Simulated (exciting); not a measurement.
# Si (I4/mmm) in exciting: notebook

One crystal, Si, is run at these levels: LDA; tasks: single point.

Everything below comes from runs of exciting sodium. Logs are shortened: lines on timing, memory, paths and dates and some standing lists are left out, and cuts for length are marked.

### Step 1. The crystal as given

It takes space group I4/mmm (No. 139, tetragonal). The conventional cell has a = 3.254 Å, b = 3.254 Å, c = 2.641 Å, α = 90.00°, β = 90.00°, γ = 90.00°. Si (site symmetry 4/mmm) has 10 Si at 2.64 to 2.65 Å as nearest neighbours.

This isn't the form of Si at room conditions, which is diamond.

### Step 2. Single point, LDA

File input.xml:

```xml
<input>
  <title>Si</title>
  <structure speciespath="./" tshift="false">
    <crystal scale="1">
      <basevect>-3.074423645765 3.074423645765 2.495061810668</basevect>
      <basevect>3.074423645765 -3.074423645765 2.495061810668</basevect>
      <basevect>3.074423645765 3.074423645765 -2.495061810668</basevect>
    </crystal>
    <species speciesfile="Si.xml" rmt="2">
      <atom coord="0.000000000000 0.000000000000 0.000000000000"/>
    </species>
  </structure>
  <groundstate do="fromscratch" ngridk="8 8 8" rgkmax="6.5" gmaxvr="14" lmaxapw="10" lmaxmat="10" lmaxvr="8" xctype="LDA_PW" stype="Gaussian" swidth="0.00183747" nempty="8" ValenceRelativity="iora*" epsengy="1e-05" epspot="1e-05" maxscl="60" tforce="true" outputlevel="high"/>
</input>
```

Potentials or basis: all-electron LAPW+lo, shipped species files, valence relativity iora*.

Command:

```console
> OMP_NUM_THREADS=1 exciting_smp
```

INFO.OUT:

```text
================================================================================
EXCITING SODIUM started
[... 10 lines left out ...]

 Lattice vectors (cartesian) :
     -3.0744236458      3.0744236458      2.4950618107
      3.0744236458     -3.0744236458      2.4950618107
      3.0744236458      3.0744236458     -2.4950618107

 Reciprocal lattice vectors (cartesian) :
     -0.0000000000      1.0218476747      1.2591241789
      1.0218476747     -0.0000000000      1.2591241789
      1.0218476747      1.0218476747      0.0000000000

 Unit cell volume                           :      94.3341028790
 Brillouin zone volume                      :       2.6294861124

 Species :    1 (Si)
     parameters loaded from                 :    Si.xml
     name                                   :    silicon
     nuclear charge                         :     -14.00000000
     electronic charge                      :      14.00000000
     atomic mass                            :   51196.73454000
     muffin-tin radius                      :       2.00000000
     # of radial points in muffin-tin       :     300

     atomic positions (lattice) :
       1 :   0.00000000  0.00000000  0.00000000

 Total number of atoms per unit cell        :       1

 Spin treatment                             :    spin-unpolarised

 Number of Bravais lattice symmetries       :      16
 Number of crystal symmetries               :      16

 k-point grid                               :       8    8    8
 Total number of k-points                   :      59
 k-point set is reduced with crystal symmetries

 R^MT_min * |G+k|_max (rgkmax)              :       6.50000000
 Species with R^MT_min                      :       1 (Si)
 Maximum |G+k| for APW functions            :       3.25000000
 Maximum |G| for potential and density      :      14.00000000
 Polynomial order for pseudochg. density    :       9

 G-vector grid sizes                        :      24    24    24
 Total number of G-vectors                  :    4407

 Maximum angular momentum used for
     APW functions                          :      10
     computing H and O matrix elements      :      10
     potential and density                  :       8
     inner part of muffin-tin               :       2

 Total nuclear charge                       :     -14.00000000
 Total electronic charge                    :      14.00000000
 Total core charge                          :      10.00000000
 Total valence charge                       :       4.00000000

 Effective Wigner radius, r_s               :       1.17170251

 Number of empty states                     :       8
 Total number of valence states             :      11

 Maximum Hamiltonian size                   :      67
 Maximum number of plane-waves              :      63
 Total number of local-orbitals             :       4

 Exchange-correlation type                  :       3
     Perdew-Wang, Phys. Rev. B 45, 13244 (1992)

 Smearing scheme                            :    Gaussian
 Smearing width                             :       0.00183747

 Using multisecant Broyden potential mixing
[... 6 lines left out ...]
* Groundstate module started                                                   *
********************************************************************************
 Output level for this task is set to high

++++++++++++++++++++++++++++++++++++++++++++++++++++++++++++++++++++++++++++++++
[... 5 lines left out ...]
+ SCF iteration number :    1                                                  +
++++++++++++++++++++++++++++++++++++++++++++++++++++++++++++++++++++++++++++++++
 Total energy                               :      -288.54505009
 _______________________________________________________________
 Fermi energy                               :         0.37211990
 Kinetic energy                             :       289.83354605
 Coulomb energy                             :      -558.51934778
 Exchange energy                            :       -18.78334200
 Correlation energy                         :        -1.07590636
 Sum of eigenvalues                         :      -155.61921909
 Effective potential energy                 :      -445.45276514
 Coulomb potential energy                   :      -419.21630843
 xc potential energy                        :       -26.23645671
 Hartree energy                             :        87.07474457
 Electron-nuclear energy                    :      -593.36579757
 Nuclear-nuclear energy                     :       -52.22829478
 Madelung energy                            :      -348.91119357
 Core-electron kinetic energy               :         0.00000000

 DOS at Fermi energy (states/Ha/cell)       :         0.79573085

 Electron charges :
     core                                   :        10.00000000
     core leakage                           :         0.00386797
     valence                                :         4.00000000
     interstitial                           :         2.29044835
     charge in muffin-tin spheres :
                  atom     1    Si          :        11.70955165
     total charge in muffin-tins            :        11.70955165
     total charge                           :        14.00000000
[... 266 lines left out ...]
 Kinetic energy                             :       289.54662472
 Coulomb energy                             :      -558.70101198
 Exchange energy                            :       -18.79657378
 Correlation energy                         :        -1.07625552
 Sum of eigenvalues                         :      -155.97137190
 Effective potential energy                 :      -445.51799662
 Coulomb potential energy                   :      -419.26353324
 xc potential energy                        :       -26.25446337
 Hartree energy                             :        87.20918396
 Electron-nuclear energy                    :      -593.68190115
 Nuclear-nuclear energy                     :       -52.22829478
 Madelung energy                            :      -349.06924536
 Core-electron kinetic energy               :         0.00000000

 DOS at Fermi energy (states/Ha/cell)       :         0.97545880

 Electron charges :
     core                                   :        10.00000000
     core leakage                           :         0.00375468
     valence                                :         4.00000000
     interstitial                           :         2.27592372
     charge in muffin-tin spheres :
                  atom     1    Si          :        11.72407628
     total charge in muffin-tins            :        11.72407628
     total charge                           :        14.00000000

 RMS change in effective potential (target) :  0.963551E-09  ( 0.100000E-04)
 Absolute change in total energy   (target) :  0.207402E-06  ( 0.100000E-04)
 Charge distance                   (target) :  0.297437E-08  ( 0.100000E-04)
 Abs. change in max-nonIBS-force   (target) :   0.00000      ( 0.500000E-04)

++++++++++++++++++++++++++++++++++++++++++++++++++++++++++++++++++++++++++++++++
| Convergency criteria checked for the last 2 iterations                       +
| Convergence targets achieved. Performing final SCF iteration                 +
++++++++++++++++++++++++++++++++++++++++++++++++++++++++++++++++++++++++++++++++
 Total energy                               :      -289.02721654
 _______________________________________________________________
 Fermi energy                               :         0.36731654
 Kinetic energy                             :       289.54662471
 Coulomb energy                             :      -558.70101196
 Exchange energy                            :       -18.79657378
 Correlation energy                         :        -1.07625552
 Sum of eigenvalues                         :      -155.97137189
 Effective potential energy                 :      -445.51799660
 Coulomb potential energy                   :      -419.26353323
 xc potential energy                        :       -26.25446337
 Hartree energy                             :        87.20918395
 Electron-nuclear energy                    :      -593.68190113
 Nuclear-nuclear energy                     :       -52.22829478
 Madelung energy                            :      -349.06924534
 Core-electron kinetic energy               :         0.00000000

 DOS at Fermi energy (states/Ha/cell)       :         0.97545880

 Electron charges :
     core                                   :        10.00000000
     core leakage                           :         0.00375468
     valence                                :         4.00000000
     interstitial                           :         2.27592372
     charge in muffin-tin spheres :
                  atom     1    Si          :        11.72407628
     total charge in muffin-tins            :        11.72407628
     total charge                           :        14.00000000

++++++++++++++++++++++++++++++++++++++++++++++++++++++++++++++++++++++++++++++++
+ Self-consistent loop stopped                                                 +
++++++++++++++++++++++++++++++++++++++++++++++++++++++++++++++++++++++++++++++++
 STATE.OUT is written

--------------------------------------------------------------------------------
- Writing atomic positions and forces                                          -
--------------------------------------------------------------------------------

 Atomic positions (lattice) :
 atom     1  Si  :     0.00000000    0.00000000    0.00000000

 Total atomic forces including IBS (cartesian) :
 atom     1  Si  :     0.00000000    0.00000000    0.00000000

 Atomic force components including IBS (cartesian) :
 atom     1  Si  :     0.00000000    0.00000000    0.00000000   HF force
                 :     0.00000000    0.00000000    0.00000000   core correction
                 :     0.00000000    0.00000000    0.00000000   IBS correction

********************************************************************************
* Groundstate module stopped                                                   *
********************************************************************************

================================================================================
| EXCITING SODIUM stopped                                                      =
================================================================================
```

Wall time 12 s (1 thread of Intel Xeon at 2.50GHz (Skylake/Cascade Lake), shared host); peak memory 0.1 GiB.

Results:

```yaml
Free_energy: -7864.8313 eV
Band_gap_on_the_k_mesh: none (metal or under the smearing width)
All_electrons_inside_the_program's_atomic_spheres: Si 11.72 (radii Si 2.0 bohr)
```

Levels at points of the mesh, in eV from the Fermi level:
```tsv
k point	band 1	band 2	band 3	band 4	band 5	band 6	band 7
(0.00, 0.00, 0.00)	-14.90	9.39	9.81	9.81	12.79	13.48	15.06
(0.50, 0.00, 0.00)	-6.62	-6.29	4.54	6.16	6.33	9.10	18.56
(0.50, 0.50, 0.00)	-8.74	-7.57	8.73	11.30	11.39	11.61	17.10
(0.50, 0.50, 0.50)	-2.60	-2.60	-1.72	1.03	3.93	6.36	25.46
```

Caveat: the k mesh is coarse (spacing up to 0.38 Å⁻¹), so the values aren't converged.

### Step 3. Single point, LDA

Changes to input.xml since step 2:

```diff
@@ -12,3 +12,3 @@
   </structure>
-  <groundstate do="fromscratch" ngridk="8 8 8" rgkmax="6.5" gmaxvr="14" lmaxapw="10" lmaxmat="10" lmaxvr="8" xctype="LDA_PW" stype="Gaussian" swidth="0.00183747" nempty="8" ValenceRelativity="iora*" epsengy="1e-05" epspot="1e-05" maxscl="60" tforce="true" outputlevel="high"/>
+  <groundstate do="fromscratch" ngridk="8 8 8" rgkmax="6.5" gmaxvr="14" lmaxapw="10" lmaxmat="10" lmaxvr="8" xctype="LDA_PW" stype="Gaussian" swidth="0.00099223" nempty="8" ValenceRelativity="iora*" epsengy="1e-05" epspot="1e-05" maxscl="60" tforce="true" outputlevel="normal"/>
 </input>
```

Potentials or basis: all-electron LAPW+lo, shipped species files, valence relativity iora*.

Command:

```console
> OMP_NUM_THREADS=1 exciting_smp
```

INFO.OUT:

```text
================================================================================
EXCITING SODIUM started
[... 10 lines left out ...]

 Lattice vectors (cartesian) :
     -3.0744236458      3.0744236458      2.4950618107
      3.0744236458     -3.0744236458      2.4950618107
      3.0744236458      3.0744236458     -2.4950618107

 Reciprocal lattice vectors (cartesian) :
     -0.0000000000      1.0218476747      1.2591241789
      1.0218476747     -0.0000000000      1.2591241789
      1.0218476747      1.0218476747      0.0000000000

 Unit cell volume                           :      94.3341028790
 Brillouin zone volume                      :       2.6294861124

 Species :    1 (Si)
     parameters loaded from                 :    Si.xml
     name                                   :    silicon
     nuclear charge                         :     -14.00000000
     electronic charge                      :      14.00000000
     atomic mass                            :   51196.73454000
     muffin-tin radius                      :       2.00000000
     # of radial points in muffin-tin       :     300

     atomic positions (lattice) :
       1 :   0.00000000  0.00000000  0.00000000

 Total number of atoms per unit cell        :       1

 Spin treatment                             :    spin-unpolarised

 Number of Bravais lattice symmetries       :      16
 Number of crystal symmetries               :      16

 k-point grid                               :       8    8    8
 Total number of k-points                   :      59
[... 53 lines left out ...]
 Total energy                               :      -288.54502310
 _______________________________________________________________
 Fermi energy                               :         0.37223024
 Kinetic energy                             :       289.83353908
 Coulomb energy                             :      -558.51931603
 Exchange energy                            :       -18.78333986
 Correlation energy                         :        -1.07590628
[... 232 lines left out ...]
 RMS change in effective potential (target) :  0.960605E-09  ( 0.100000E-04)
 Absolute change in total energy   (target) :  0.207186E-06  ( 0.100000E-04)
 Charge distance                   (target) :  0.297289E-08  ( 0.100000E-04)
 Abs. change in max-nonIBS-force   (target) :   0.00000      ( 0.500000E-04)

++++++++++++++++++++++++++++++++++++++++++++++++++++++++++++++++++++++++++++++++
| Convergency criteria checked for the last 2 iterations                       +
| Convergence targets achieved. Performing final SCF iteration                 +
++++++++++++++++++++++++++++++++++++++++++++++++++++++++++++++++++++++++++++++++
 Total energy                               :      -289.02721798
 _______________________________________________________________
 Fermi energy                               :         0.36743216
 Kinetic energy                             :       289.54659577
 Coulomb energy                             :      -558.70098618
 Exchange energy                            :       -18.79657211
 Correlation energy                         :        -1.07625545

 DOS at Fermi energy (states/Ha/cell)       :         0.00306848

 Electron charges :
     core                                   :        10.00000000
     core leakage                           :         0.00375468
     valence                                :         4.00000000
     interstitial                           :         2.27593104
     charge in muffin-tin spheres :
                  atom     1    Si          :        11.72406896
     total charge in muffin-tins            :        11.72406896
     total charge                           :        14.00000000

++++++++++++++++++++++++++++++++++++++++++++++++++++++++++++++++++++++++++++++++
+ Self-consistent loop stopped                                                 +
++++++++++++++++++++++++++++++++++++++++++++++++++++++++++++++++++++++++++++++++
 STATE.OUT is written

--------------------------------------------------------------------------------
- Writing atomic positions and forces                                          -
--------------------------------------------------------------------------------

 Atomic positions (lattice) :
 atom     1  Si  :     0.00000000    0.00000000    0.00000000

 Total atomic forces including IBS (cartesian) :
 atom     1  Si  :     0.00000000    0.00000000    0.00000000

 Atomic force components including IBS (cartesian) :
 atom     1  Si  :     0.00000000    0.00000000    0.00000000   HF force
                 :     0.00000000    0.00000000    0.00000000   core correction
                 :     0.00000000    0.00000000    0.00000000   IBS correction

********************************************************************************
* Groundstate module stopped                                                   *
********************************************************************************

--------------------------------------------------------------------------------
- CAUTION! Warnings have been written in file WARNING.OUT !                    -
--------------------------------------------------------------------------------
================================================================================
| EXCITING SODIUM stopped                                                      =
================================================================================
```

WARNINGS.OUT:

```text
Inversion symmetry is present. Consider using input%groundstate%solver%type = "inversionsymmetry"
```

It took 6.6 s on 1 thread of Arm Neoverse V1, shared host; peak memory 0.09 GiB.

Results:

- Free energy: -7864.8313 eV
- All electrons inside the program's atomic spheres: Si 11.72 (radii Si 2.0 bohr)

Levels at points of the mesh, in eV from the Fermi level:
| k point | band 1 | band 2 | band 3 | band 4 | band 5 | band 6 | band 7 |
| --- | --- | --- | --- | --- | --- | --- | --- |
| (0.00, 0.00, 0.00) | -14.91 | 9.39 | 9.81 | 9.81 | 12.79 | 13.48 | 15.05 |
| (0.50, 0.00, 0.00) | -6.63 | -6.30 | 4.54 | 6.16 | 6.32 | 9.09 | 18.56 |
| (0.50, 0.50, 0.00) | -8.75 | -7.58 | 8.73 | 11.29 | 11.39 | 11.61 | 17.09 |
| (0.50, 0.50, 0.50) | -2.60 | -2.60 | -1.72 | 1.03 | 3.93 | 6.36 | 25.46 |

Caveat: the k mesh is coarse (spacing up to 0.38 Å⁻¹), so the values aren't converged.
